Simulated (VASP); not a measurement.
A run of VASP 6.6.1:

INCAR

```
SYSTEM = NaHO
ALGO = Normal
EDIFF = 1E-6
ENCUT = 520
GGA = PE
ISIF = 2
ISMEAR = 0
LASPH = .TRUE.
LCHARG = .FALSE.
LREAL = .FALSE.
LWAVE = .FALSE.
NBANDS = 14
NELM = 60
PREC = Accurate
SIGMA = 0.05
```

Contents of KPOINTS:

```
k-points
0
G
  9 9 9
  0 0 0
```

The input POSCAR:

```
NaHO
1.0
    1.9056533842      1.1002294943      2.5405123348
   -1.9056533842      1.1002294943      2.5405123348
    0.0000000000     -2.2004589887      2.5405123348
Na H O
1 1 1
Direct
    0.0140300000      0.0140300000      0.0140300000
    0.6526681391      0.6526681391      0.6526681391
    0.4858690000      0.4858690000      0.4858690000
```

Potentials or basis: VASP PAW PBE potentials, release 64 (Na_pv, H, O).

The run is started by

```console
$ cat potpaw_PBE.64/Na_pv/POTCAR potpaw_PBE.64/H/POTCAR potpaw_PBE.64/O/POTCAR > POTCAR
$ mpirun -np 1 vasp_std > vasp.out
```

Hardware: 1 thread of AMD EPYC 7R13 Processor (Zen 3) (shared host).

**Question.** Estimate the wall time of this run.

**Answer.** Wall time 43 s on 1 thread of AMD EPYC 7R13 Processor (Zen 3), on a shared host, peak memory 0.14 GiB. Counts: scf iterations 13, k points 85.
